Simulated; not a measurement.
# LaBi (Fm-3m): a series of runs

The runs below take LaBi through single point, with PBE.

All numbers are computed with an electronic-structure code; they aren't measurements. Logs are shortened: lines on timing, memory, paths and dates and some standing lists are left out, and cuts for length are marked.

## Step 1: Starting point

The structure is cubic, space group Fm-3m (No. 225). The conventional cell has a = 6.565 Å, b = 6.565 Å, c = 6.565 Å, α = 90.00°, β = 90.00°, γ = 90.00°. Around Bi (site symmetry m-3m) lie 6 La at 3.28 Å. La (site symmetry m-3m) is surrounded by 6 Bi at 3.28 Å.

## Step 2: Single point, PBE

The input, input.yaml:

```yaml
crystal:
  lattice:
    - [0.0, 3.2825, 3.2825]
    - [3.2825, 0.0, 3.2825]
    - [3.2825, 3.2825, 0.0]
  atoms:
    - { symbol: Bi, position: [0.5, 0.5, 0.5] }
    - { symbol: La, position: [0.0, 0.0, 0.0] }
hamiltonian:
  xc: pbe
  pseudopotentials: { kind: paw }
kpoints:
  mp_grid: { grid: [7, 7, 7] }
scf:
  occupations: { method: gaussian, width: 0.013 }
output:
  forces: true
  stress: true
  eigenvalues: true
  write_density: true
  write_potential: true
  elf: true
  volumetric_format: npy
```

Potentials or basis: built-in PAW.

The run is started by

```
$ dft run input.yaml --threads 2 --pin off --max-ram 5632MiB --backend cpu --events-out ev --progress --plain --runs-dir out
```

The program printed:

```text
Warning: RAYON_NUM_THREADS=2 ignored (pool sized by the plan → 2); use --threads N
Engine: dft, aarch64-unknown-linux-gnu
Pseudopotentials: kind: paw
Pseudopotential: Bi, paw, valence charge 15, recommended cutoff 420 eV (normal), Bi.paw
Pseudopotential: La, paw, valence charge 11, recommended cutoff 420 eV (normal), La.paw
Functional definition: PBE
  parameter kappa = 0.804
  parameter beta = 0.06672455060314922
  exchange = pbe_x(kappa = kappa, mu = beta*pi^2/3)
  correlation = pbe_c(beta = beta)
Crystal: 2 atoms, lattice volume = 70.737 Å³
Basis set: ecut = 420 eV, 1411 PW (Γ), exchange–correlation on 64×64×64 points (8 copies of the dense FFT grid, shifted against one another)
Bands: 17, of which v1, the nominal top of the filled ones, is band 13 counted from 1 (12 counted from 0)
Symmetry: 48 space group operations
Space group: Fm-3m (ITA 225), of the structure as read, at distance tolerance 4.1e-5 Å
k-points: 20 of 343
Non-local potential: Bi, projectors of the file, l = 0: 2, l = 1: 2, l = 2: 2, l = 3: 2
Non-local potential: La, projectors of the file, l = 0: 3, l = 1: 2, l = 2: 2, l = 3: 3
PAW form: soft (Blöchl's): semilocal exchange-correlation on the pseudo side does not see the compensation charge
PAW one-centre angular grid: Bi, 590 points (default); XC on 64 Gauss nodes
PAW one-centre angular grid: La, 590 points (default); XC on 64 Gauss nodes
Initial density: superposition of atomic densities (neutral atoms: chi_scale 0, normalization atom), corrected by the library's trained network
Initial wavefunctions: pseudopotential atomic-orbital guess
Functional: x = pbe(κ = 0.804, μ = 0.2195149727645171), c = pbe(β = 0.06672455060314922)
SCF iter   1: F=—  HF=-18648.751975 eV  |F-HF|=—  |Δ(HF+E_count)|=         —  Δρ=1.42e-3  dr2=2.74e-3  ethr=1.77e-3  ⟨swp⟩=4.3  Hψ=1452  notcnv=0
preconditioner: auto → none  [insulator: Δε(μ)=0.278 eV  Ē_g=16.080 eV  σ=0.013 eV  W_gap=0.75  n_scr=14 (ndim 8)  ℏωp=21.6 eV  f_vac=0.000  D(μ)=2.42/eV (n_scr^D=14)  ε∞_Penn≈2.8]
SCF iter   2: F=—  HF=-18648.752275 eV  |F-HF|=—  |Δ(HF+E_count)|=   3.00e-4  Δρ=8.00e-4  dr2=1.00e-3  ethr=1.05e-5  ⟨swp⟩=3.2  Hψ=962  notcnv=0  defer=1
SCF iter   3: F=—  HF=-18648.752040 eV  |F-HF|=—  |Δ(HF+E_count)|=   2.35e-4  Δρ=3.36e-4  dr2=6.70e-5  ethr=3.85e-6  ⟨swp⟩=3.0  Hψ=684  notcnv=0  defer=1
SCF iter   4: F=—  HF=-18648.752093 eV  |F-HF|=—  |Δ(HF+E_count)|=   5.30e-5  Δρ=6.84e-5  dr2=5.62e-6  ethr=2.58e-7  ⟨swp⟩=2.2  Hψ=509  notcnv=0  defer=1
SCF iter   5: F=—  HF=-18648.752092 eV  |F-HF|=—  |Δ(HF+E_count)|=   1.15e-6  Δρ=1.90e-5  dr2=1.28e-7  ethr=2.16e-8  ⟨swp⟩=2.0  Hψ=516  notcnv=0  defer=1
SCF iter   6: F=-18648.752093 eV  HF=-18648.752093 eV  |F-HF|=1.12e-8  |Δ(HF+E_count)|=   3.83e-7  Δρ=3.33e-6  dr2=3.44e-9  ethr=3.85e-10  ⟨swp⟩=10.3  Hψ=2783  notcnv=0
SCF 1 converged in 6 iterations: F = -18648.752093 eV  dr2 = 3.44e-9
SCF converged after 6 iterations
Free energy (F): -18648.752093 eV
Harris-Foulkes:  -18648.752093 eV  (|F-HF|=1.12e-8)
Internal energy: -18648.751888 eV  (E = F + TS)
E sigma→0 (E₀):  -18648.751990 eV
Entropy (-TS):   -0.000204 eV (-0.102 meV/atom)
Fermi energy:    10.181678 eV
--- Per-component energies (eV) ---
  E_band       = -141.923900
  E_kinetic    = 496.284100
  E_local      = -1937.155094  (includes V_loc(G=0)·N_el)
  E_nonlocal   = 653.171839
  E_hartree    = 643.943576
  E_xc         = -290.226865
  E_vxc        = -291.605293  (∫ρ·V_xc dr)
  E_paw        = -16080.622952  (= ΣΔE_a)
  E_vpaw       = -350.506766  (= ΣTr[D̂ρ^β])
  E_aug_tail   = -0.000447  (compensation charges beyond the density's cutoff)
  E_ewald      = -2134.146045
  E_smearing   = -0.000204  (= −TS)
  E_closure    = 0.000000  (closes the sum)
  Σ components = -18648.752093   (vs F -18648.752093, Δ=0.00e0)
--- Forces (eV/Å), atoms counted from 1 ---
  atom   1  Bi     0.00000000     0.00000000    -0.00000000
  atom   2  La    -0.00000000     0.00000000    -0.00000000
  max |Σ_I F_I| component: 1.16e-28 eV/Å
--- Stress (GPa, compression-positive) ---
        2.265516       0.000000      -0.000000
       -0.000000       2.265516       0.000000
        0.000000      -0.000000       2.265516
  P = ⅓ Tr σ = 2.2655 GPa (22.655 kbar)
--- Band table (eV; the first three rows and the last of 20) ---
  k-point 0: bands = ["-22.4215", "-11.4043", "-11.4043", "-11.3527", "-11.3527", "-11.3527", "-6.0581", "-6.0581", "-6.0581", "-0.1710", "10.5346", "10.5346", "10.5346", "11.5200", "11.5200", "11.5200", "12.0295"]
  k-point 1: bands = ["-22.4184", "-11.4078", "-11.4078", "-11.3526", "-11.3516", "-11.3516", "-6.1279", "-6.0512", "-6.0512", "0.0143", "9.4354", "9.9412", "9.9412", "11.5226", "11.7150", "11.7150", "12.2010"]
  k-point 2: bands = ["-22.4114", "-11.4158", "-11.4158", "-11.3525", "-11.3489", "-11.3489", "-6.2750", "-6.0356", "-6.0356", "0.4494", "7.9917", "9.1459", "9.1459", "11.6337", "12.0223", "12.0223", "12.3181"]
  k-point 19: bands = ["-22.4022", "-11.4142", "-11.3959", "-11.3508", "-11.3476", "-11.3417", "-6.2280", "-6.2186", "-6.1106", "0.5238", "8.2911", "8.7824", "8.9996", "11.6983", "12.0031", "12.2145", "12.2426"]
```

Wall time 1.4 s (2 threads of Arm Neoverse V1, shared host); peak memory 0.35 GiB.

Results:

```yaml
Free_energy: -18648.7521 eV
Pressure: 2.3 GPa
Band_gap_on_the_k_mesh: none (metal or under the smearing width)
```

Levels at points of the mesh, in eV from the Fermi level:
| k point | band 9 | band 10 | band 11 | band 12 | band 13 | band 14 | band 15 | band 16 | band 17 |
| --- | --- | --- | --- | --- | --- | --- | --- | --- | --- |
| (0.00, 0.00, 0.00) | -16.24 | -10.35 | 0.35 | 0.35 | 0.35 | 1.34 | 1.34 | 1.34 | 1.85 |

Caveat: spin-orbit coupling is left out, which moves the levels of the heavy elements.

## Step 3: Single point, PBE

input.yaml: that of step 2 with these lines changed.

```diff
@@ -14,3 +14,3 @@
 scf:
-  occupations: { method: gaussian, width: 0.013 }
+  occupations: { method: gaussian, width: 0.014 }
 output:
@@ -19,5 +19 @@
   eigenvalues: true
-  write_density: true
-  write_potential: true
-  elf: true
-  volumetric_format: npy
```

Potentials or basis: built-in PAW.

The run is started by

```
$ dft run input.yaml --threads 2 --pin off --max-ram 5632MiB --backend cpu --events-out ev --progress --plain --runs-dir out
```

It took 1.1 s on 2 threads of Arm Neoverse V1, shared host; peak memory 0.35 GiB.

It converged, with:

```
Free energy            : -18648.7521 eV
Pressure               : 2.3 GPa
Band gap on the k mesh : none (metal or under the smearing width)
```

Levels at points of the mesh, in eV from the Fermi level:
| k point | band 11 | band 12 | band 13 | band 14 | band 15 | band 16 |
| --- | --- | --- | --- | --- | --- | --- |
| (0.00, 0.00, 0.00) | 0.35 | 0.35 | 0.35 | 1.34 | 1.34 | 1.34 |

Caveat: spin-orbit coupling is left out, which moves the levels of the heavy elements.

## Step 4: Single point, PBE

input.yaml: that of step 3 with these lines changed.

```diff
@@ -14,3 +14,3 @@
 scf:
-  occupations: { method: gaussian, width: 0.014 }
+  occupations: { method: gaussian, width: 0.015 }
 output:
```

The run is started by

```
$ dft run input.yaml --threads 2 --pin off --max-ram 5632MiB --backend cpu --events-out ev --progress --plain --runs-dir out
```

Wall time 1.1 s (2 threads of Arm Neoverse V1, shared host); peak memory 0.35 GiB.

It converged, with:

```
Free energy            : -18648.7521 eV
Pressure               : 2.3 GPa
Band gap on the k mesh : none (metal or under the smearing width)
```

Levels at points of the mesh, in eV from the Fermi level:
| k point | band 11 | band 12 | band 13 | band 14 | band 15 | band 16 |
| --- | --- | --- | --- | --- | --- | --- |
| (0.00, 0.00, 0.00) | 0.35 | 0.35 | 0.35 | 1.34 | 1.34 | 1.34 |

Caveat: spin-orbit coupling is left out, which moves the levels of the heavy elements.

## Step 5: Single point, PBE

input.yaml: that of step 4 with these lines changed.

```diff
@@ -14,3 +14,3 @@
 scf:
-  occupations: { method: gaussian, width: 0.015 }
+  occupations: { method: gaussian, width: 0.016 }
 output:
```

The run is started by

```
$ dft run input.yaml --threads 2 --pin off --max-ram 5632MiB --backend cpu --events-out ev --progress --plain --runs-dir out
```

It took 1.1 s on 2 threads of Arm Neoverse V1, shared host; peak memory 0.35 GiB.

Results (log left out):

* Free energy: -18648.7521 eV
* Pressure: 2.3 GPa
* Band gap on the k mesh: none (metal or under the smearing width)

Levels at points of the mesh, in eV from the Fermi level:
| k point | band 11 | band 12 | band 13 | band 14 | band 15 | band 16 |
| --- | --- | --- | --- | --- | --- | --- |
| (0.00, 0.00, 0.00) | 0.35 | 0.35 | 0.35 | 1.34 | 1.34 | 1.34 |

Caveat: spin-orbit coupling is left out, which moves the levels of the heavy elements.

## Step 6: Single point, PBE

input.yaml: that of step 5 with these lines changed.

```diff
@@ -14,3 +14,3 @@
 scf:
-  occupations: { method: gaussian, width: 0.016 }
+  occupations: { method: gaussian, width: 0.017 }
 output:
```

Potentials or basis: built-in PAW.

The run is started by

```
$ dft run input.yaml --threads 2 --pin off --max-ram 5632MiB --backend cpu --events-out ev --progress --plain --runs-dir out
```

It took 1.1 s on 2 threads of Arm Neoverse V1, shared host; peak memory 0.34 GiB.

It converged, with:

```yaml
Free_energy: -18648.7522 eV
Pressure: 2.3 GPa
Band_gap_on_the_k_mesh: none (metal or under the smearing width)
```

Levels at points of the mesh, in eV from the Fermi level:
```tsv
k point	band 9	band 10	band 11	band 12	band 13	band 14	band 15	band 16	band 17
(0.00, 0.00, 0.00)	-16.24	-10.35	0.35	0.35	0.35	1.34	1.34	1.34	1.85
```

Caveat: spin-orbit coupling is left out, which moves the levels of the heavy elements.

## Step 7: The runs side by side

```tsv
smearing	gap on the mesh (eV)	pressure (GPa)
gaussian 0.013 eV	none	2.3
gaussian 0.014 eV	none	2.3
gaussian 0.015 eV	none	2.3
gaussian 0.016 eV	none	2.3
gaussian 0.017 eV	none	2.3
```

Alike in all rows: task single point; level PBE; potentials or basis built-in PAW; no spin polarisation; cell as given; k mesh 7 × 7 × 7; cutoff (eV) 420.

Every run on the cell as given and a fine mesh finds a metal.

Caveats: spin-orbit coupling is left out, which moves the levels of the heavy elements.

Absolute energies hang on the potentials; compare differences alone.
